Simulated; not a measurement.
# Ca3PbO: how the free axis answers a strain

Ca3PbO, Pm-3m, a = 4.799 Å. The structure is a COD entry; whether it is the stable form wasn't checked. The program: PBEsol, PAW, 420 eV, Γ-centred 8×8×8 mesh on 5 atoms, Gaussian smearing 0.10 eV; no spin polarisation. Series: uniaxial strain along a, with b, c and atoms relaxed; x is the strain in per cent. y is the change of c in per cent of 4.799 Å.

| x (%) | y (%) |
| --- | --- |
| -3.0 | ? |
| -2.0 | 0.43 |
| -1.0 | 0.20 |
| 0.0 | 0.00 |
| 1.0 | -0.19 |
| 2.0 | -0.40 |
| 3.0 | -0.58 |

Problem. Fit y = c1 x + c2 x² to the other rows, say what c1 measures, and predict the missing y.

Solution. Least squares on the rows shown. y = −0.2050 x + 0.003860 x². So −c1 = 0.205 is Poisson's ratio for this pair of axes. At x = -3.0 the fit asked for gives 0.65 %. The run gave 0.67 %, so the fit is 0.02 % too low, a small miss on the scale of the series.

Spin–orbit coupling is left out, which can shift energies with elements as heavy as these.

Wall-clock times with 5 atoms in the input, where recorded: PBEsol single point, 7.7 s; PBEsol cell relaxation (6 runs), 48 to 65 s each. They ran on one thread of Arm Neoverse V1. This isn't a like-for-like benchmark. The hosts were shared with other jobs. The program was a development build.
